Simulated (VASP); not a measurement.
# Si12C11 (a cell with a defect) in VASP: a series of runs, part 2 of 3

VASP 6.6.1. The steps go on from the part before.

## (4) Single point, PBEsol

Contents of INCAR:

```
SYSTEM = Si12C11
ALGO     = Normal         ! electronic algorithm
EDIFF    = 1E-5           ! SCF threshold, eV
ENCUT    = 450            ! plane-wave cutoff, eV
GGA      = PS             ! functional
ISIF     = 2              ! what is computed and relaxed
ISMEAR   = 0              ! smearing method
LASPH    = .TRUE.         ! aspherical terms in the spheres
LCHARG   = .FALSE.        ! write CHGCAR
LORBIT   = 11             ! projections on sites
LREAL    = Auto         
LWAVE    = .FALSE.        ! write WAVECAR
NELECT   = 91.0         
NELM     = 120            ! most SCF steps
PREC     = Accurate       ! precision mode
SIGMA    = 0.03           ! smearing width, eV
```

Contents of KPOINTS:

```
k-points
0
G
  2 3 3
  0 0 0
```

Contents of POSCAR:

```
Si12C11
1.0
    0.0000000000      6.5370000000      6.5370000000
    4.3580000000      0.0000000000      4.3580000000
    4.3580000000      4.3580000000      0.0000000000
Si C
12 11
Direct
    0.0000000000      0.0000000000      0.0000000000
    0.0000000000      0.0000000000      0.5000000000
    0.0000000000      0.5000000000      0.0000000000
    0.0000000000      0.5000000000      0.5000000000
    0.3333330000      0.0000000000      0.0000000000
    0.3333330000      0.0000000000      0.5000000000
    0.3333330000      0.5000000000      0.0000000000
    0.3333330000      0.5000000000      0.5000000000
    0.6666670000      0.0000000000      0.0000000000
    0.6666670000      0.0000000000      0.5000000000
    0.6666670000      0.5000000000      0.0000000000
    0.6666670000      0.5000000000      0.5000000000
    0.0833333333      0.1250000000      0.6250000000
    0.0833333333      0.6250000000      0.1250000000
    0.0833333333      0.6250000000      0.6250000000
    0.4166663333      0.1250000000      0.1250000000
    0.4166663333      0.1250000000      0.6250000000
    0.4166663333      0.6250000000      0.1250000000
    0.4166663333      0.6250000000      0.6250000000
    0.7500003333      0.1250000000      0.1250000000
    0.7500003333      0.1250000000      0.6250000000
    0.7500003333      0.6250000000      0.1250000000
    0.7500003333      0.6250000000      0.6250000000
```

Potentials or basis: VASP PAW PBE potentials, release 64 (Si, C).

The run is started by

```
cat potpaw_PBE.64/Si/POTCAR potpaw_PBE.64/C/POTCAR > POTCAR
mpirun -np 1 vasp_std > vasp.out
```

OUTCAR:

```text
SYSTEM = Si12C11
   EDIFF = 1E-5
   ENCUT = 450
   GGA = PS
   ISIF = 2
   ISMEAR = 0
   LASPH = .TRUE.
   LORBIT = 11
   LREAL = Auto
   NELECT = 91.0
   NELM = 120
   PREC = Accurate

 ion  position               nearest neighbor table
   1  0.000  0.000  0.000-  20 1.89  14 1.89  13 1.89   9 3.08   5 3.08  11 3.08  10 3.08   6 3.08
                             7 3.08   2 3.08   4 3.08   3 3.08   3 3.08   4 3.08   2 3.08
   2  0.000  0.000  0.500-  21 1.89  13 1.89  15 1.89  10 3.08   6 3.08  12 3.08   9 3.08   5 3.08
                             8 3.08   1 3.08   3 3.08   4 3.08   3 3.08   4 3.08   1 3.08
   3  0.000  0.500  0.000-  22 1.89  14 1.89  15 1.89  11 3.08   7 3.08  12 3.08   9 3.08   8 3.08
                             5 3.08   2 3.08   4 3.08   4 3.08   1 3.08   2 3.08   1 3.08
   4  0.000  0.500  0.500-  23 1.89  15 1.89  13 1.89  14 1.89   8 3.08  12 3.08  11 3.08  10 3.08
                             7 3.08   6 3.08   1 3.08   3 3.08   2 3.08   1 3.08   2 3.08   3 3.08
   5  0.333  0.000  0.000-  16 1.89  17 1.89  18 1.89   1 3.08   3 3.08   2 3.08   7 3.08   6 3.08
                             6 3.08   8 3.08   7 3.08   8 3.08  10 3.08  11 3.08   9 3.08
   6  0.333  0.000  0.500-  13 1.89  17 1.89  16 1.89  19 1.89   2 3.08   1 3.08   4 3.08   5 3.08
                             8 3.08   5 3.08   7 3.08   7 3.08   8 3.08   9 3.08  12 3.08  10 3.08
   7  0.333  0.500  0.000-  14 1.89  18 1.89  16 1.89  19 1.89   3 3.08   1 3.08   4 3.08   5 3.08
                             8 3.08   6 3.08   8 3.08   5 3.08   6 3.08  12 3.08   9 3.08  11 3.08
   8  0.333  0.500  0.500-  15 1.89  19 1.89  18 1.89  17 1.89   4 3.08   3 3.08   2 3.08   6 3.08
                             7 3.08   5 3.08   7 3.08   5 3.08   6 3.08  11 3.08  10 3.08  12 3.08
   9  0.667  0.000  0.000-  20 1.89  21 1.89  22 1.89  16 1.89   1 3.08   2 3.08   3 3.08  10 3.08
[... 4 lines left out ...]
                            10 3.08  12 3.08  12 3.08   9 3.08  10 3.08   5 3.08   8 3.08   7 3.08
  12  0.667  0.500  0.500-  23 1.89  22 1.89  21 1.89  19 1.89   4 3.08   3 3.08   2 3.08  10 3.08
                             9 3.08  11 3.08  11 3.08   9 3.08  10 3.08   6 3.08   7 3.08   8 3.08
  13  0.083  0.125  0.625-   6 1.89   2 1.89   4 1.89   1 1.89
  14  0.083  0.625  0.125-   7 1.89   3 1.89   4 1.89   1 1.89
  15  0.083  0.625  0.625-   8 1.89   4 1.89   2 1.89   3 1.89
  16  0.417  0.125  0.125-   5 1.89   6 1.89   7 1.89   9 1.89
  17  0.417  0.125  0.625-   6 1.89   5 1.89   8 1.89  10 1.89
  18  0.417  0.625  0.125-   7 1.89   5 1.89   8 1.89  11 1.89
[... 221 lines left out ...]
 E-fermi :   8.8386     XC(G=0): -11.3281

 val. band max:        8.8276353072   @ k =   0.5000   0.3333   0.3333
 cond. band min:       8.9438809174   @ k =   0.0000   0.3333   0.3333
 fundamental gap:      0.1162456102
 Fermi energy:         8.8386109677

 k-point     1 :       0.0000    0.0000    0.0000
  band No.  band energies     occupation
      1      -7.4197      2.00000
      2      -5.4482      2.00000
      3      -5.3250      2.00000
      4      -4.0243      2.00000
      5      -3.9718      2.00000
      6      -3.8160      2.00000
[... 469 lines left out ...]
     56      13.3119      0.00000
     57      13.6873      0.00000

------------------------ aborting loop because EDIFF is reached ----------------------------------------

  FORCE on cell =-STRESS in cart. coord.  units (eV):
  Direction    XX          YY          ZZ          XY          YZ          ZX
  --------------------------------------------------------------------------------------
  -------------------------------------------------------------------------------------
  Total      -14.5996967    -13.0534159    -13.0534159      1.6006943     -0.4859260      1.6006943
  in kB      -94.2044640    -84.2270954    -84.2270954     10.3284712     -3.1354348     10.3284713
  external PRESSURE =     -87.5528849 kB  Pullay stress =       0.0000000 kB

 VOLUME and BASIS-vectors are now :
 -----------------------------------------------------------------------------
  energy-cutoff  :      450.00
  volume of cell :      248.30
      direct lattice vectors                 reciprocal lattice vectors
     0.000000000  6.537000000  6.537000000    -0.076487685  0.076487685  0.076487685
     4.358000000  0.000000000  4.358000000     0.114731528 -0.114731528  0.114731528
     4.358000000  4.358000000  0.000000000     0.114731528  0.114731528 -0.114731528

 POSITION                                       TOTAL-FORCE (eV/Angst)
 -----------------------------------------------------------------------------------
      0.00000      0.00000      0.00000        -0.636639     -0.559722     -0.559722
      2.17900      2.17900      0.00000         0.516886      0.783455     -0.561645
      2.17900      0.00000      2.17900         0.516886     -0.561645      0.783455
      4.35800      2.17900      2.17900         0.209147     -0.163358     -0.163358
      0.00000      2.17900      2.17900        -0.240107      0.450409      0.450409
      2.17900      4.35800      2.17900        -0.156843      0.282561     -0.159804
[... 15 lines left out ...]
      3.26850      5.44750      7.62650        -0.308238      0.308332     -0.305322
      5.44750      7.62650      7.62650        -0.010631      0.027654      0.027654
 -----------------------------------------------------------------------------------
    total drift:                               -0.003554      0.000105      0.000106

  FREE ENERGIE OF THE ION-ELECTRON SYSTEM (eV)
  ---------------------------------------------------
  free  energy   TOTEN  =      -186.4731678138 eV

  energy  without entropy=     -186.4698829372  energy(sigma->0) =     -186.47152538

 total charge

# of ion       s       p       d       tot
------------------------------------------
    1        0.742   0.884   0.000   1.626
    2        0.740   0.876   0.000   1.616
    3        0.740   0.876   0.000   1.616
    4        0.704   0.961   0.000   1.665
    5        0.726   0.872   0.000   1.598
    6        0.705   0.961   0.000   1.666
[... 15 lines left out ...]
   22        0.837   1.678   0.000   2.514
   23        0.831   1.692   0.000   2.523
--------------------------------------------------
tot         17.801  29.609   0.000  47.410
```

OSZICAR:

```text
N       E                     dE             d eps       ncg     rms          rms(c)
DAV:   1     0.247132742166E+03    0.24713E+03   -0.37908E+04   912   0.126E+03
DAV:   2    -0.178235092103E+03   -0.42537E+03   -0.40850E+03  1160   0.230E+02
DAV:   3    -0.206010858966E+03   -0.27776E+02   -0.27484E+02  1072   0.593E+01
DAV:   4    -0.206631583285E+03   -0.62072E+00   -0.61899E+00  1128   0.962E+00
DAV:   5    -0.206644263536E+03   -0.12680E-01   -0.12673E-01  1112   0.139E+00    0.288E+01
DAV:   6    -0.187081598810E+03    0.19563E+02   -0.67826E+01  1003   0.243E+01    0.130E+01
DAV:   7    -0.186624072644E+03    0.45753E+00   -0.58452E+00  1128   0.762E+00    0.567E+00
DAV:   8    -0.186491061876E+03    0.13301E+00   -0.35912E-01  1055   0.206E+00    0.186E+00
DAV:   9    -0.186472800455E+03    0.18261E-01   -0.46877E-02  1072   0.831E-01    0.275E-01
DAV:  10    -0.186473076223E+03   -0.27577E-03   -0.39051E-03  1056   0.236E-01    0.158E-01
DAV:  11    -0.186473174245E+03   -0.98022E-04   -0.39712E-04  1104   0.842E-02    0.453E-02
DAV:  12    -0.186473167814E+03    0.64311E-05   -0.73023E-05  1072   0.347E-02
   1 F= -.18647317E+03 E0= -.18647153E+03  d E =-.328488E-02
```

stdout:

```text
POSCAR found type information on POSCAR SiC
 POSCAR found :  2 types and      23 ions
 scaLAPACK will be used
 -----------------------------------------------------------------------------
|                                                                             |
|                                                                             |
|     You enforced a specific xc type in the INCAR file but a different       |
|     I HOPE YOU KNOW WHAT YOU ARE DOING!                                     |
|                                                                             |
 -----------------------------------------------------------------------------

 LDA part: xc-table for (Slater+PW92), standard interpolation
 POSCAR, INCAR and KPOINTS ok, starting setup
 FFT: planning ... GRIDC
 FFT: planning ... GRID_SOFT
 FFT: planning ... GRID
 WAVECAR not read
 entering main loop
 the old and the new charge density differ
 old charge density:    92.00000 new   91.00000
    0.288E+01
```

It took 98 s on 1 thread of Intel Xeon 6975P-C (Granite Rapids), shared host; peak memory 0.37 GiB.

Results:

| Item | Value |
| --- | --- |
| Free energy | -186.4732 eV |
| Largest force | 1.094 eV/Å |
| Band gap on the k mesh | none (metal or under the smearing width) |
| Valence electrons inside the program's atomic spheres | Si 1.63, 1.62, 1.67, 1.60, 1.65, 1.66; C 2.51, 2.52 |

Forces in eV/Å, atoms in the order of the input:
```
Si  -0.637 -0.560 -0.560
Si   0.517  0.783 -0.562
Si   0.517 -0.562  0.783
Si   0.209 -0.163 -0.163
Si  -0.240  0.450  0.450
Si  -0.157  0.283 -0.160
Si  -0.157 -0.160  0.283
Si   0.139  0.180  0.180
Si  -0.469  0.259  0.259
Si  -0.108  0.398 -0.202
Si  -0.108 -0.202  0.398
Si   0.289  0.003  0.003
C   -0.026 -0.035  0.526
C   -0.026  0.526 -0.035
C   -0.536  0.014  0.014
C    0.198 -0.409 -0.409
C    0.409 -0.391 -0.402
C    0.409 -0.402 -0.391
C    0.008 -0.052 -0.052
C    0.397  0.011  0.011
C   -0.308 -0.305  0.308
C   -0.308  0.308 -0.305
C   -0.011  0.028  0.028
```

Caveat: the k mesh is coarse (spacing up to 0.42 Å⁻¹), so the values aren't converged; the cell is charged against a uniform background, so pressure and absolute levels hang on convention; the cutoff is under 1.25 times the usual one of these potentials, so pressure, stress and relaxed cells hold a basis-set (Pulay) error; the PAW data sets were made with another functional, which shifts forces and pressure a little.

## (5) Single point, PBEsol, collinear spin, ferromagnetic start

Edit INCAR of step 4 so:

```diff
@@ -1,3 +1,3 @@
 SYSTEM = Si12C11
-ALGO     = Normal         ! electronic algorithm
+ALGO     = All            ! electronic algorithm
 EDIFF    = 1E-5           ! SCF threshold, eV
@@ -7,2 +7,4 @@
 ISMEAR   = 0              ! smearing method
+ISPIN    = 2              ! spin polarisation
+ISYM     = 0            
 LASPH    = .TRUE.         ! aspherical terms in the spheres
@@ -12,2 +14,3 @@
 LWAVE    = .FALSE.        ! write WAVECAR
+MAGMOM   = 0.25 0.25 0.25 0 0.25 0 0 0 0 0 0 0 0 0 0 0 0 0 0 0 0 0 0 ! initial moments
 NELECT   = 91.0
```

KPOINTS is that of step 4.

POSCAR is that of step 4.

The run is started by

```
cat potpaw_PBE.64/Si/POTCAR potpaw_PBE.64/C/POTCAR > POTCAR
mpirun -np 1 vasp_std > vasp.out
```

It took 5.9 min on 1 thread of Intel Xeon 6975P-C (Granite Rapids), shared host; peak memory 0.77 GiB.

The run converged. Its results:

```yaml
Free_energy: -186.4735 eV
Largest_force: 1.092 eV/Å
Band_gap_on_the_k_mesh: none (metal or under the smearing width)
Net_moment: 0.11 μB per cell
Valence_electrons_inside_the_program's_atomic_spheres: Si 1.63, 1.62, 1.66, 1.60, 1.67, 1.65; C 2.51, 2.52
```

Forces on the atoms (eV/Å):
```
Si  -0.636 -0.559 -0.559
Si   0.513  0.783 -0.561
Si   0.513 -0.561  0.783
Si   0.209 -0.162 -0.162
Si  -0.239  0.451  0.452
Si  -0.157  0.283 -0.160
Si  -0.157 -0.160  0.283
Si   0.138  0.181  0.181
Si  -0.470  0.256  0.256
Si  -0.106  0.398 -0.203
Si  -0.106 -0.203  0.398
Si   0.288  0.001  0.001
C   -0.025 -0.033  0.527
C   -0.025  0.527 -0.033
C   -0.538  0.014  0.014
C    0.194 -0.410 -0.410
C    0.412 -0.390 -0.402
C    0.412 -0.402 -0.390
C    0.005 -0.052 -0.052
C    0.399  0.012  0.012
C   -0.307 -0.309  0.306
C   -0.307  0.306 -0.309
C   -0.009  0.027  0.027
```

Levels at points of the mesh, in eV from the Fermi level:
Spin up:
```tsv
k point	band 42	band 43	band 44	band 45	band 46	band 47	band 48	band 49
(0.00, 0.00, 0.00)	-1.83	-1.40	-1.22	-1.19	0.44	0.77	1.44	1.72
(0.50, 0.00, 0.00)	-1.72	-1.68	-1.33	-1.32	0.23	0.33	0.63	1.64
```
Spin down:
| k point | band 42 | band 43 | band 44 | band 45 | band 46 | band 47 | band 48 | band 49 |
| --- | --- | --- | --- | --- | --- | --- | --- | --- |
| (0.00, 0.00, 0.00) | -1.83 | -1.40 | -1.22 | -1.19 | 0.45 | 0.79 | 1.45 | 1.74 |
| (0.50, 0.00, 0.00) | -1.72 | -1.67 | -1.33 | -1.32 | 0.26 | 0.34 | 0.64 | 1.65 |

Caveat: the k mesh is coarse (spacing up to 0.42 Å⁻¹), so the values aren't converged; the cell is charged against a uniform background, so pressure and absolute levels hang on convention; the cutoff is under 1.25 times the usual one of these potentials, so pressure, stress and relaxed cells hold a basis-set (Pulay) error; the PAW data sets were made with another functional, which shifts forces and pressure a little.

[end of part 2 of 3]
